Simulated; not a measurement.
CdO, DFT, PBE, PAW with the program's default frozen-core files, scalar-relativistic, run on 1 thread of Arm Neoverse V1 on a shared host.

Structure from Materials Project entry mp-1132 (possibly hypothetical), not relaxed further. The listed cell was then made from it by scaling, straining or moving an atom.

Command: `dft run input.yaml --threads 1 --pin off --max-ram 2048MiB --backend cpu --events-out ev --progress --plain --runs-dir out`

```yaml
crystal:
  lattice:
    - [-0.0708297831, 2.3255778784, 2.3255778784]
    - [2.3255778784, -0.0708297831, 2.3255778784]
    - [2.3255778784, 2.3255778784, -0.0708297831]
  atoms:
    - { symbol: Cd, position: [0.0, 0.0, 0.0] }
    - { symbol: O, position: [0.5, 0.5, 0.5] }
kpoints:
  mp_grid: { grid: [13, 13, 13] }
scf:
  occupations: { method: fermi_dirac, width: 0.05 }
hamiltonian:
  xc: pbe
  pseudopotentials: { kind: paw }
output:
  forces: true
  stress: true
  eigenvalues: true
  efg: { contact_densities: true }
```

How large is the problem that the program sets up?

231 irreducible k-points, 525 plane waves at Γ, 17 bands.

About how long does it take, and how much memory does it use?

6.1 s of wall time for 6 SCF iterations, with a peak of 0.39 GiB. Times on shared machines scatter by tens of per cent.

And the same cell and mesh by full-potential LAPW, asked for forces, stress, eigenvalues, on the same hardware?

57 s, peak memory 0.84 GiB.

And the same cell and mesh by crystal-made all-electron datasets, asked for forces, stress, eigenvalues, efg, on the same hardware?

26 s, peak memory 0.66 GiB.
